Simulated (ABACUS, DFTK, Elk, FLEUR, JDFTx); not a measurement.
# GaP: energy against volume and a worked fit

```xyz
2
Lattice="0.0000 2.7252 2.7252 2.7252 0.0000 2.7252 2.7252 2.7252 0.0000" Properties=species:S:1:pos:R:3 pbc="T T T"
Ga    0.0000    0.0000    0.0000
P     4.0879    4.0879    4.0879
```

The cell was scaled at fixed shape and fractions and run with JDFTx, PseudoDojo-SR-PBEsol-0.4.1-standard with smoothed tails, cutoff 1088 eV; PBEsol, k mesh 8 × 8 × 8 on the cell of 2 atoms, fermi-dirac occupations of 0.05 eV, no spin polarisation, no spin-orbit coupling. Energies are those that the program minimises, any entropy of the smearing included.

```csv
V (Å³/atom),energy over the lowest row (meV/atom)
19.0260,17.289
19.4308,6.512
19.8356,?
20.2404,0.000
20.6452,3.246
21.0500,10.235
21.4548,20.562
```

Q: Fit the third-order Birch-Murnaghan form, give V0, B0 and B′, and predict the energy left open.

A: With y = (V0/V)^(2/3), E = E0 + (9 V0 B0/16) [(y - 1)³ B′ + (y - 1)² (6 - 4y)]. Least squares through the rows shown give V0 = 20.1222 Å³/atom, E0 = -0.179 meV, B0 = 84.65 GPa (1 eV/Å³ = 160.218 GPa) and B′ = 4.46, with a largest miss of 0.004 meV. At V = 19.8356 the form with these constants gives 0.928 meV; the run gave 0.928 meV an atom. Other set-ups at this level, from all their volumes (Å³/atom, GPa): ABACUS, PseudoDojo NC SR 0.4.1 PBEsol standard, plane waves: V0 20.121, B0 84.65; DFTK, PseudoDojo SR PBEsol 0.4.1 standard (PBEsol): V0 20.122, B0 84.65; Elk, all-electron APW+lo, large basis: V0 20.111, B0 84.94; FLEUR, all-electron, FLAPW: V0 20.104, B0 84.95. Measured volume: 20.24 Å³/atom at 298 K (a printed reference work), so the fit lies -0.6 % from it. The runs are for a static lattice.

Wall time of the runs with 2 atoms in the input, where recorded: PBEsol single point in Elk, 6.8 min on 4 threads of AMD EPYC 7R43 (Zen 3). The hosts were shared with other jobs.
